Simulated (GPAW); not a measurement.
# ScF3 (Pm-3m) in GPAW: settings compared

Aim: see how the results for ScF3 move with the level of theory and the settings. Levels: PBE, PBEsol+U. Tasks: single point.

Program: GPAW 26.7.0. These are calculated values, not measurements. Logs are shortened: lines on timing, memory, paths and dates and some standing lists are left out, and cuts for length are marked. The log counts tension as positive stress, the text compression.

**1. The crystal as given**

It takes space group Pm-3m (No. 221, cubic). The conventional cell has a = 4.012 Å, b = 4.012 Å, c = 4.012 Å, α = 90.00°, β = 90.00°, γ = 90.00°. Sc (site symmetry m-3m) has 6 F at 2.01 Å as nearest neighbours. F (site symmetry 4/mmm) is surrounded by 2 Sc at 2.01 Å.

**2. Single point, PBE**

File run.py:

```python
from ase import Atoms
from ase.dft.bandgap import bandgap
from ase.io import write
from ase.units import GPa
from gpaw import GPAW, PW

atoms = Atoms(['Sc', 'F', 'F', 'F'],
              cell=[[4.01245, 0.0, 0.0],
                    [0.0, 4.01245, 0.0],
                    [0.0, 0.0, 4.01245]],
              scaled_positions=[[0.0, 0.0, 0.0],
                                [0.0, 0.0, 0.5],
                                [0.0, 0.5, 0.0],
                                [0.5, 0.0, 0.0]],
              pbc=True)

calc = GPAW(mode=PW(550),
            xc='PBE',
            kpts={'size': (6, 6, 6), 'gamma': True},
            occupations={'name': 'fermi-dirac', 'width': 0.05},
            nbands=30,
            convergence={'density': 1e-05, 'energy': 1e-05},
            maxiter=80,
            txt='gpaw.txt')
atoms.calc = calc
energy = atoms.get_potential_energy()
forces = atoms.get_forces()
stress = atoms.get_stress()
calc.write('gs.gpw')
write('result.traj', atoms)
print(f'Energy: {energy:.6f} eV')
print('Forces (eV/A):')
print(forces.round(4))
print('Stress (GPa):', (stress / GPa).round(3))
print('Fermi level:', round(calc.get_fermi_level(), 4), 'eV')
print(f'Gap: {bandgap(calc)[0]:.4f} eV, direct: {bandgap(calc, direct=True)[0]:.4f} eV')
```

Potentials or basis: GPAW PAW data sets (gpaw-data 1.2.1), pw.

Started as:

```sh
> OMP_NUM_THREADS=1 python run.py
```

gpaw.txt:

```text
__  _  _
 | _ |_)|_||  |
 |__||  | ||/\| - 26.7.0

Input parameters:
  mode=PW(ecut=550.0),
  convergence={'density': 1e-05, 'energy': 1e-05},
  kpts=MonkhorstPack(size=(6, 6, 6), gamma=True),
  maxiter=80,
  nbands=30,
  occupations=Occupations(name='fermi-dirac', width=0.05),
  xc=XC(name='PBE')

Diagonalizing LCAO Hamiltonian
Converting LCAO to pw mode
   .---------.
  /|         |
 * |         |
 | |         |
 | |         |
 F .---------.
 |F         /
 Sc---F----*

Atoms  # Å, Bohr magnetons
|   | symbol |        x |        y |        z |    initial magnetic moments |
|---|--------|----------|----------|----------|-----------------------------|
| 0 |     Sc | 0.000000 | 0.000000 | 0.000000 | ( 0.0000,  0.0000,  0.0000) |
| 1 |      F | 0.000000 | 0.000000 | 2.006225 | ( 0.0000,  0.0000,  0.0000) |
| 2 |      F | 0.000000 | 2.006225 | 0.000000 | ( 0.0000,  0.0000,  0.0000) |
| 3 |      F | 2.006225 | 0.000000 | 0.000000 | ( 0.0000,  0.0000,  0.0000) |

Unit cell  # Å
| periodic |        x |        y |        z |  lengths |    angles |
|----------|----------|----------|----------|----------|-----------|
|      yes | 4.012450 | 0.000000 | 0.000000 | 4.012450 | 90.000000 |
|      yes | 0.000000 | 4.012450 | 0.000000 | 4.012450 | 90.000000 |
|      yes | 0.000000 | 0.000000 | 4.012450 | 4.012450 | 90.000000 |

Number of symmetries: 48
Symmetry operations  # r_c * U_cc + t_c -> r_c
|    | kind |            matrix            |
|----|------|------------------------------|
|  0 |  E   |  1, 0, 0,  0, 1, 0,  0, 0, 1 |
|  1 |  σ   |  1, 0, 0,  0, 1, 0,  0, 0,-1 |
|  2 |  σ   |  1, 0, 0,  0, 0, 1,  0, 1, 0 |
|  3 |  C4  |  1, 0, 0,  0, 0, 1,  0,-1, 0 |
|  4 |  C4  |  1, 0, 0,  0, 0,-1,  0, 1, 0 |
|  5 |  σ   |  1, 0, 0,  0, 0,-1,  0,-1, 0 |
|  6 |  σ   |  1, 0, 0,  0,-1, 0,  0, 0, 1 |
|  7 |  C2  |  1, 0, 0,  0,-1, 0,  0, 0,-1 |
|  8 |  σ   |  0, 1, 0,  1, 0, 0,  0, 0, 1 |
|  9 |  C2  |  0, 1, 0,  1, 0, 0,  0, 0,-1 |
| 10 |  C3  |  0, 1, 0,  0, 0, 1,  1, 0, 0 |
| 11 |  S6  |  0, 1, 0,  0, 0, 1, -1, 0, 0 |
| 12 |  S6  |  0, 1, 0,  0, 0,-1,  1, 0, 0 |
| 13 |  C3  |  0, 1, 0,  0, 0,-1, -1, 0, 0 |
| 14 |  C4  |  0, 1, 0, -1, 0, 0,  0, 0, 1 |
| 15 |  S4  |  0, 1, 0, -1, 0, 0,  0, 0,-1 |
| 16 |  C3  |  0, 0, 1,  1, 0, 0,  0, 1, 0 |
| 17 |  S6  |  0, 0, 1,  1, 0, 0,  0,-1, 0 |
| 18 |  σ   |  0, 0, 1,  0, 1, 0,  1, 0, 0 |
| 19 |  C4  |  0, 0, 1,  0, 1, 0, -1, 0, 0 |
| 20 |  C2  |  0, 0, 1,  0,-1, 0,  1, 0, 0 |
| 21 |  S4  |  0, 0, 1,  0,-1, 0, -1, 0, 0 |
| 22 |  S6  |  0, 0, 1, -1, 0, 0,  0, 1, 0 |
| 23 |  C3  |  0, 0, 1, -1, 0, 0,  0,-1, 0 |
| 24 |  S6  |  0, 0,-1,  1, 0, 0,  0, 1, 0 |
| 25 |  C3  |  0, 0,-1,  1, 0, 0,  0,-1, 0 |
| 26 |  C4  |  0, 0,-1,  0, 1, 0,  1, 0, 0 |
| 27 |  σ   |  0, 0,-1,  0, 1, 0, -1, 0, 0 |
| 28 |  S4  |  0, 0,-1,  0,-1, 0,  1, 0, 0 |
| 29 |  C2  |  0, 0,-1,  0,-1, 0, -1, 0, 0 |
| 30 |  C3  |  0, 0,-1, -1, 0, 0,  0, 1, 0 |
| 31 |  S6  |  0, 0,-1, -1, 0, 0,  0,-1, 0 |
| 32 |  C4  |  0,-1, 0,  1, 0, 0,  0, 0, 1 |
| 33 |  S4  |  0,-1, 0,  1, 0, 0,  0, 0,-1 |
| 34 |  S6  |  0,-1, 0,  0, 0, 1,  1, 0, 0 |
| 35 |  C3  |  0,-1, 0,  0, 0, 1, -1, 0, 0 |
| 36 |  C3  |  0,-1, 0,  0, 0,-1,  1, 0, 0 |
| 37 |  S6  |  0,-1, 0,  0, 0,-1, -1, 0, 0 |
| 38 |  σ   |  0,-1, 0, -1, 0, 0,  0, 0, 1 |
| 39 |  C2  |  0,-1, 0, -1, 0, 0,  0, 0,-1 |
| 40 |  σ   | -1, 0, 0,  0, 1, 0,  0, 0, 1 |
| 41 |  C2  | -1, 0, 0,  0, 1, 0,  0, 0,-1 |
| 42 |  C2  | -1, 0, 0,  0, 0, 1,  0, 1, 0 |
| 43 |  S4  | -1, 0, 0,  0, 0, 1,  0,-1, 0 |
| 44 |  S4  | -1, 0, 0,  0, 0,-1,  0, 1, 0 |
| 45 |  C2  | -1, 0, 0,  0, 0,-1,  0,-1, 0 |
| 46 |  C2  | -1, 0, 0,  0,-1, 0,  0, 0, 1 |
| 47 |  i   | -1, 0, 0,  0,-1, 0,  0, 0,-1 |

BZ-sampling:
  Number of BZ points: 216
  Number of IBZ points: 20

  Monkhorst-Pack size: [6, 6, 6]
  Monkhorst-Pack shift: [0.08333333333333333, 0.08333333333333333, 0.08333333333333333]

K-points  # in reciprocal-cell coordinates
|     |                                coordinates |     weight |
|-----|--------------------------------------------|------------|
|   0 | (  0.00000000,   0.00000000,   0.00000000) | 0.00462963 |
|   1 | (  0.16666667,   0.00000000,   0.00000000) | 0.02777778 |
|   2 | (  0.16666667,   0.16666667,   0.00000000) | 0.05555556 |
|   3 | (  0.16666667,   0.16666667,   0.16666667) | 0.03703704 |
|   4 | (  0.33333333,   0.00000000,   0.00000000) | 0.02777778 |
|   5 | (  0.33333333,   0.16666667,   0.00000000) | 0.11111111 |
|   6 | (  0.33333333,   0.16666667,   0.16666667) | 0.11111111 |
|   7 | (  0.33333333,   0.33333333,   0.00000000) | 0.05555556 |
|   8 | (  0.33333333,   0.33333333,   0.16666667) | 0.11111111 |
|   9 | (  0.33333333,   0.33333333,   0.33333333) | 0.03703704 |
| ... |                                            |            |
|  19 | (  0.50000000,   0.50000000,   0.50000000) | 0.00462963 |

Plane wave coefficients: 1924
Cutoff: 550.0 eV

Spin-components: 1 (collinear spins)
Bands:           30
Projectors:      21
Spin-degeneracy: 2
Datatype:        complex128

Density:
  Valence electrons: 32.0
  Components: 1
  Grid points: [24 24 24]
  Charge: 0.0  # |e|

Potential:
  Grid points: [24 24 24]

species:
  Sc:
    name:    Scandium
    Z:       21.0
    valence: 11
    core:    10
    charge:  0.0  # [|e|]
    compensation charges:
      type: gauss
      rc: 0.39  # [Å]
      lmax: 2
    cutoffs:
      filter: 2.14  # [Å]
      core: 1.08  # [Å]
    projectors
    | kind |    occ | energy [eV] | rcut [Å] |
    |------|--------|-------------|----------|
    |   3s |  2.000 |     -55.031 |    1.228 |
    |   4s |  2.000 |      -4.183 |    1.228 |
    |   3p |  6.000 |     -33.625 |    1.281 |
    |   4p |  0.000 |      -1.467 |    1.281 |
    |   3d |  1.000 |      -3.233 |    1.196 |
    |    d |        |      23.979 |    1.196 |

    Using partial waves for Sc as LCAO basis

  F:
    name:    Fluorine
    Z:       9.0
    valence: 7
    core:    2
    charge:  0.0  # [|e|]
    compensation charges:
      type: gauss
      rc: 0.20  # [Å]
      lmax: 2
    cutoffs:
      filter: 1.14  # [Å]
      core: 0.74  # [Å]
    projectors
    | kind |    occ | energy [eV] | rcut [Å] |
    |------|--------|-------------|----------|
    |   2s |  2.000 |     -29.898 |    0.635 |
    |   2p |  5.000 |     -11.110 |    0.635 |
    |    s |        |      -2.687 |    0.635 |
    |    p |        |      16.102 |    0.635 |
    |    d |        |       0.000 |    0.635 |

    Using partial waves for F as LCAO basis

Reference energy: -28931.125476  # eV

eigensolver:
  PPCG
  Converge bands: occupied
  niter=2

density mixing:
  MSR1-Mixer
  Pratt-step length: 0.05
  Maximum mixing coefficient: 0.75
  Old densities: 10
  SVD Regularization: 0.005
  Good broyden scale: 1.0
  Trust region scale: 1.0
  Backstep threshold: 4.0
  History deletion threshold: 6.0
  Fourier metric: weight=20.0, sigma=0.015

occupation numbers:
  Fermi-Dirac:
    width: 0.0500  # eV

poisson solver:
  ecut: 4400.0  # eV

xc functional:
  name: PBE with 2 nearest neighbor stencil

convergence criteria:
- Maximum integral of absolute [dens]ity change: 1e-05 electrons / valence electron
- Maximum [total energy] change in last 3 cyles: 1e-05 eV / valence electron
- Maximum integral of absolute [eigenst]ate change: 4e-08 eV^2 / valence electron
maximum number of iterations: 80

SCF iterations
|iter     | |      energy | eigst |  dens |
|---------|-|-------------|-------|-------|
|iter:   1| |  -27.981151 | -0.10 |       |
|iter:   2| |  -27.374316 | -1.70 | -1.00 |
|iter:   3| |  -25.759061 | -0.72 | -1.06 |
|iter:   4| |  -25.765984 | -2.22 | -1.56 |
|iter:   5| |  -25.774613 | -2.69 | -1.83 |
|iter:   6| |  -25.774519 | -4.65 | -2.98 |
|iter:   7| |  -25.774546c| -5.56 | -3.39 |
|iter:   8| |  -25.774550c| -6.25 | -3.84 |
|iter:   9| |  -25.774550c| -8.08c| -4.99 |
|iter:  10| |  -25.774550c| -8.66c| -5.46c|

Converged in 10 steps
Energy contributions relative to reference atoms: (reference = -28931.125476)

Energy contributions:
  Kinetic:          31.703813
  Coulomb:         -35.435575
  Zero:              0.775108
  External:          0.000000
  Xc:              -22.817896
  Entropy:           0.000000
  Spinorbit:         0.000000
  ----------------------------
  Free energy:     -25.774550
  Extrapolated:    -25.774550

dipole moment: (-34.789454, -34.789454, -34.789454)  # |e|*Ang

Fermi level: 0.100
Eigenvalues  # (at kpt = [0.000, 0.000, 0.000])
| band index |      eig [eV] | occ [0-2] |
|------------|---------------|-----------|
|          0 |       -48.216 |     2.000 |
|        ... |               |           |
|          8 |        -3.958 |     2.000 |
|          9 |        -3.958 |     2.000 |
|         10 |        -2.816 |     2.000 |
|         11 |        -2.816 |     2.000 |
|         12 |        -2.816 |     2.000 |
|         13 |        -2.764 |     2.000 |
[... 8 lines left out ...]
|         22 |        13.986 |     0.000 |
|         23 |        13.986 |     0.000 |
|        ... |               |           |
|         29 |        19.726 |     0.000 |

Gap: 6.329 eV
Transition (v -> c):
  (s=0, k=19, n=15, [0.50, 0.50, 0.50]) -> (s=0, k=0, n=16, [0.00, 0.00, 0.00])
Direct/indirect transitions are different
Direct gap: 6.854 eV
Transition at: (s=0, k=0, n=15, [0.00, 0.00, 0.00])

Forces  # eV/Ang
|        x |        y |        z |
|----------|----------|----------|
|  0.00000 |  0.00000 |  0.00000 |  # Sc   0
| -0.00000 | -0.00000 | -0.00000 |  # F    1
| -0.00000 | -0.00000 | -0.00000 |  # F    2
| -0.00000 | -0.00000 | -0.00000 |  # F    3

Stress tensor  # eV/Ang^3
|         x |         y |         z |
|-----------|-----------|-----------|
| -0.012802 |  0.000000 |  0.000000 |
|  0.000000 | -0.012802 |  0.000000 |
|  0.000000 |  0.000000 | -0.012802 |

# Writing to gs.gpw (mode='')
```

Wall time 20 s (1 thread of Arm Neoverse V2, shared host); peak memory 0.17 GiB.

The run converged, but some of its settings lie outside the range that counts as converged, so its numbers aren't taken as properties of the crystal.

What came out:

| Item | Value |
| --- | --- |
| Free energy | -25.7745 eV |
| Pressure | 2.1 GPa |
| Band gap on the k mesh | 6.33 eV, indirect (least direct gap 6.85 eV) |

Caveat: the cutoff is short for stress and forces, so pressures can be off by a GPa or more.

**3. Single point, PBEsol+U (volume scaled by 1.04)**

File run.py:

```python
from ase.dft.bandgap import bandgap
from ase.io import write
from ase.spacegroup import crystal
from ase.units import GPa
from gpaw import GPAW, PW, setup_paths

setup_paths.insert(0, '.')

# Sc 1a
# F 3d
atoms = crystal(['Sc', 'F'],
                basis=[[0.0, 0.0, 0.0],
                       [0.0, 0.0, 0.5]],
                spacegroup=221, setting=1,  # Pm-3m
                cellpar=[4.06525145, 4.06525145, 4.06525145, 90.0, 90.0, 90.0],
                primitive_cell=True)

calc = GPAW(mode=PW(600),
            xc='PBEsol',
            kpts={'size': (5, 5, 5), 'gamma': True},
            occupations={'name': 'fermi-dirac', 'width': 0.05},
            setups={'Sc': ':d,6.2'},
            nbands=30,
            convergence={'density': 1e-05, 'energy': 1e-05},
            maxiter=80,
            txt='gpaw.txt')
atoms.calc = calc
energy = atoms.get_potential_energy()
forces = atoms.get_forces()
stress = atoms.get_stress()
calc.write('gs.gpw')
write('result.traj', atoms)
print(f'Energy: {energy:.6f} eV')
print('Forces (eV/A):')
print(forces.round(4))
print('Stress (GPa):', (stress / GPa).round(3))
print('Fermi level:', round(calc.get_fermi_level(), 4), 'eV')
print(f'Gap: {bandgap(calc)[0]:.4f} eV, direct: {bandgap(calc, direct=True)[0]:.4f} eV')
```

Potentials or basis: PAW data sets generated in the run's folder for this functional, pw.

Started as:

```sh
> gpaw-setup -f PBEsol F Sc
> OMP_NUM_THREADS=1 python run.py
```

gpaw.txt:

```text
__  _  _
 | _ |_)|_||  |
 |__||  | ||/\| - 26.7.0

Input parameters:
  mode=PW(ecut=600.0),
  convergence={'density': 1e-05, 'energy': 1e-05},
  kpts=MonkhorstPack(size=(5, 5, 5), gamma=True),
  maxiter=80,
  nbands=30,
  occupations=Occupations(name='fermi-dirac', width=0.05),
  setups={'Sc': ':d,6.2'},
  xc=XC(name='PBEsol')

Diagonalizing LCAO Hamiltonian
Converting LCAO to pw mode
   .---------.
  /|         |
 * |         |
 | |         |
 | |         |
 F .---------.
 |F         /
 Sc---F----*

Atoms  # Å, Bohr magnetons
|   | symbol |        x |        y |        z |    initial magnetic moments |
|---|--------|----------|----------|----------|-----------------------------|
| 0 |     Sc | 0.000000 | 0.000000 | 0.000000 | ( 0.0000,  0.0000,  0.0000) |
| 1 |      F | 0.000000 | 0.000000 | 2.032626 | ( 0.0000,  0.0000,  0.0000) |
| 2 |      F | 2.032626 | 0.000000 | 0.000000 | ( 0.0000,  0.0000,  0.0000) |
| 3 |      F | 0.000000 | 2.032626 | 0.000000 | ( 0.0000,  0.0000,  0.0000) |

Unit cell  # Å
| periodic |        x |        y |        z |  lengths |    angles |
|----------|----------|----------|----------|----------|-----------|
|      yes | 4.065251 | 0.000000 | 0.000000 | 4.065251 | 90.000000 |
|      yes | 0.000000 | 4.065251 | 0.000000 | 4.065251 | 90.000000 |
|      yes | 0.000000 | 0.000000 | 4.065251 | 4.065251 | 90.000000 |

Number of symmetries: 48
Symmetry operations  # r_c * U_cc + t_c -> r_c
|    | kind |            matrix            |
|----|------|------------------------------|
|  0 |  E   |  1, 0, 0,  0, 1, 0,  0, 0, 1 |
|  1 |  σ   |  1, 0, 0,  0, 1, 0,  0, 0,-1 |
[... 177 lines left out ...]
|iter:   1| |  -27.183340 | -0.02 |       |
|iter:   2| |  -26.488955 | -1.61 | -0.99 |
|iter:   3| |  -24.422644 | -0.58 | -1.03 |
|iter:   4| |  -24.429890 | -2.34 | -1.54 |
|iter:   5| |  -24.443628 | -2.84 | -1.83 |
|iter:   6| |  -24.444202 | -4.06 | -2.63 |
|iter:   7| |  -24.444237 | -5.30 | -3.37 |
|iter:   8| |  -24.444243c| -6.21 | -3.79 |
|iter:   9| |  -24.444243c| -8.02c| -5.03c|

Converged in 9 steps
Energy contributions relative to reference atoms: (reference = -28882.135062)

Energy contributions:
  Kinetic:          27.583151
  Coulomb:         -32.323373
  Zero:              0.679163
  External:          0.000000
  Xc:              -20.383184
  Entropy:          -0.000000
  Spinorbit:         0.000000
  ----------------------------
  Free energy:     -24.444243
  Extrapolated:    -24.444243

dipole moment: (-35.354541, -35.354541, -35.354541)  # |e|*Ang

Fermi level: -0.006
Eigenvalues  # (at kpt = [0.000, 0.000, 0.000])
| band index |      eig [eV] | occ [0-2] |
|------------|---------------|-----------|
|          0 |       -49.674 |     2.000 |
|        ... |               |           |
|          8 |        -4.129 |     2.000 |
|          9 |        -4.129 |     2.000 |
|         10 |        -2.818 |     2.000 |
|         11 |        -2.818 |     2.000 |
|         12 |        -2.818 |     2.000 |
|         13 |        -2.814 |     2.000 |
[... 8 lines left out ...]
|         22 |        13.637 |     0.000 |
|         23 |        13.637 |     0.000 |
|        ... |               |           |
|         29 |        19.508 |     0.000 |

Gap: 7.653 eV
Transition (v -> c):
  (s=0, k=9, n=15, [0.40, 0.40, 0.40]) -> (s=0, k=0, n=16, [0.00, 0.00, 0.00])
Direct/indirect transitions are different
Direct gap: 8.156 eV
Transition at: (s=0, k=0, n=15, [0.00, 0.00, 0.00])

Forces  # eV/Ang
|        x |        y |        z |
|----------|----------|----------|
| -0.00000 | -0.00000 |  0.00000 |  # Sc   0
| -0.00000 | -0.00000 |  0.00000 |  # F    1
|  0.00000 | -0.00000 |  0.00000 |  # F    2
|  0.00000 | -0.00000 | -0.00000 |  # F    3

Stress tensor  # eV/Ang^3
|         x |         y |         z |
|-----------|-----------|-----------|
| -0.016890 |  0.000000 |  0.000000 |
|  0.000000 | -0.016890 |  0.000000 |
|  0.000000 |  0.000000 | -0.016890 |

# Writing to gs.gpw (mode='')
```

Wall time 11 s (1 thread of Intel Xeon Platinum 8488C (Sapphire Rapids), shared host); peak memory 0.16 GiB.

What came out:

| Property | Result |
| --- | --- |
| Free energy | -24.4442 eV |
| Pressure | 2.7 GPa |
| Band gap on the k mesh | 7.65 eV, indirect (least direct gap 8.16 eV) |

Caveat: the cutoff is short for stress and forces, so pressures can be off by a GPa or more; an odd mesh through Γ misses points on the zone boundary, where band edges often lie.
